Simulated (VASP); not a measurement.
Runs of VASP 6.6.1 on Cu2S. The structure is cubic, space group Fm-3m (No. 225). Conventional cell: a = 5.553 Å, b = 5.553 Å, c = 5.553 Å, α = 90.00°, β = 90.00°, γ = 90.00°. Around Cu (site symmetry -43m) lie 4 S at 2.40 Å. S (site symmetry m-3m) has 8 Cu at 2.40 Å as nearest neighbours. The cell comes from a database or a generator and needn't be the stable form of this composition.

```tsv
task	level	potentials or basis	U	cell	k mesh	cutoff (eV)	smearing	LDAUTYPE	hund's J	monkhorst-Pack mesh	grid for exact exchange (PRECFOCK)	exchange at q = 0	other keys	mesh quality	gap on the mesh (eV)	pressure (GPa)
single point	LDA	VASP PAW LDA potentials, release 64 (Cu_GW, S_GW)	-	as given	8 × 8 × 8	550	gaussian 0.1 eV	-	-	-	-	-	-	not flagged	none	-8.9
density of states	SCAN+ULG+U	VASP PAW PBE potentials, release 64 (Cu, S)	Cu d U = 4.5 eV, J = 1.0 eV	cell strained at random at fixed volume	8 × 8 × 8	520	tetrahedron	1	1	-	-	-	MAXMIX = 10	not flagged	0.12	-3.0
density of states	r2SCAN+D4	VASP PAW PBE potentials, release 64 (Cu, S)	-	as given	8 × 8 × 8	520	fermi-dirac 0.1 eV	-	-	yes	-	-	EDIFF = 1e-08; shifted = yes	not flagged	-	-2.8
atomic charges	B3LYP+D2	VASP PAW PBE potentials, release 64 (Cu, S)	-	as given	4 × 4 × 4	520	tetrahedron	-	-	-	Fast	truncated	-	coarse	0.79	(b)
single point	BLYP	VASP PAW PBE potentials, release 64 (Cu, S)	-	as given	8 × 8 × 8	520	gaussian 0.1 eV	-	-	-	-	-	-	not flagged	none	(a)
```

Alike in all rows: no spin polarisation.

Q: Estimate the missing entries.

A: (a) 9.1; (b) 2.5.

Caveats: some runs use coarse meshes; the PAW data sets were made with another functional, which shifts forces and pressure a little (some runs); the run has no spin polarisation (some runs).

A gap of «none» marks a metal or a gap under the smearing width.

Runs at the PBE level aren't shown here.

Time and hardware: 5 timed runs behind this (inputs of 3 atoms) needed 18 s to 13 min of wall time each (median 4.2 min), on one MPI rank of Intel Xeon 6975P-C (Granite Rapids) or Intel Xeon Platinum 8488C (Sapphire Rapids). For example: LDA single point, 18 s; BLYP single point, 27 s. Launch command of the longest: `mpirun -np 1 vasp_std > vasp.out`. Each time covers all that its run computed. The hosts were shared with other jobs.
